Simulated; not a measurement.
Energy and pressure of Sc₂In against volume, without spin

All numbers below come from DFT PBE, scalar-relativistic, plane waves, PAW.

```cif
data_structure
_symmetry_space_group_name_H-M 'P 1'
_symmetry_Int_Tables_number 1
_cell_length_a 5.0430
_cell_length_b 5.0430
_cell_length_c 6.3023
_cell_angle_alpha 90.000
_cell_angle_beta 90.000
_cell_angle_gamma 120.000
_cell_volume 138.81
loop_
_atom_site_label
_atom_site_type_symbol
_atom_site_fract_x
_atom_site_fract_y
_atom_site_fract_z
_atom_site_occupancy
Sc1 Sc 0.00000 0.00000 0.00000 1
Sc2 Sc 0.00000 0.00000 0.50000 1
Sc3 Sc 0.33333 0.66667 0.75000 1
Sc4 Sc 0.66667 0.33333 0.25000 1
In1 In 0.33333 0.66667 0.25000 1
In2 In 0.66667 0.33333 0.75000 1
```

```json
{
 "plane-wave cutoff": "420 eV",
 "Γ-centred k-mesh": "12×12×6",
 "occupation rule": "Gaussian smearing, 0.1 eV",
 "spin treatment": "unpolarised"
}
```

The cell is scaled evenly at fixed fractional positions, V₀ being the volume of the cell shown; start: no spin polarisation. Energies are extrapolated to zero smearing. A spin-polarised state can lie lower, at larger volumes above all.

```
 V/V₀  E above lowest (meV/atom) P (GPa)
0.800                      296.3     24.1
0.860                      131.7     14.3
0.920                       40.4      7.1
0.960                          ?        ?
1.000                        0.0      0.4
1.040                        5.3     -2.1
1.100                          ?        ?
1.180                      111.1     -7.7
```

Task: Fill in the withheld rows.

Result: The withheld rows:

| V/V₀ | E above lowest (meV/atom) | P (GPa) |
| --- | --- | --- |
| 0.960 | 10.5 | 3.4 |
| 1.100 | 36.8 | -5.0 |

Cost: 8 runs of about 2.8 core-minutes in all, on Arm Neoverse V2 (shared hosts).